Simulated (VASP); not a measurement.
CaSi2 under changes of volume

One of the cells (22.695 Å³/atom); the others are scaled copies at fixed shape and fractional positions:

```
CELL_PARAMETERS angstrom
3.87550 0.00000 0.00000
-1.93775 3.35628 0.00000
0.00000 0.00000 5.23444
ATOMIC_POSITIONS crystal
Ca 0.00000 0.00000 0.00000
Si 0.66667 0.33333 0.60000
Si 0.33333 0.66667 0.40000
```

Measurements of this composition are mostly on another form, of space group No. 166.

```yaml
Program: VASP 6.6.1
Functional: PBE
Potentials_or_basis: VASP PAW PBE potentials, release 64 (Ca_sv, Si)
Cutoff: 520 eV
k_mesh: 8 × 8 × 5
Occupations: fermi-dirac, width 0.05 eV
Spin: no spin polarisation
```

```tsv
volume (Å³/atom)	energy over the lowest point (meV/atom)	pressure (GPa)	largest force (eV/Å)
20.915	?	?	?
21.360	2.12	1.4	0.835
21.805	0.00	0.1	0.855
22.695	6.32	-2.3	0.888
23.140	14.09	-3.3	0.901
23.585	24.50	-4.2	0.911
```

**Question.** What does the run at 20.915 Å³/atom give?

**Answer.** Energy over the lowest point 8.26 meV/atom; pressure 3.0 GPa; largest force 0.810 eV/Å.

Worked out: A Birch-Murnaghan fit of order 3 (a polynomial in V^(-2/3)) to the other rows has its minimum at 21.83 Å³/atom with B0 = V·E''(V) = 64 GPa and B' = 4.2 at fixed shape and positions, which overstates the stiffness. It gives 8.30 meV/atom at 20.915 Å³/atom, against the run's 8.26, and -dE/dV = 3.0 GPa, against 3.0.

Energies are extrapolated to zero smearing.

Run times: 6 timed runs behind this (PBE equation of state; inputs of 3 atoms) took 45 to 77 s of wall time each (median 63 s), on one MPI rank of AMD EPYC 7R43 (Zen 3). Launch command: `mpirun -np 1 vasp_std > vasp.out`. The hosts were shared with other jobs, which can slow a run.
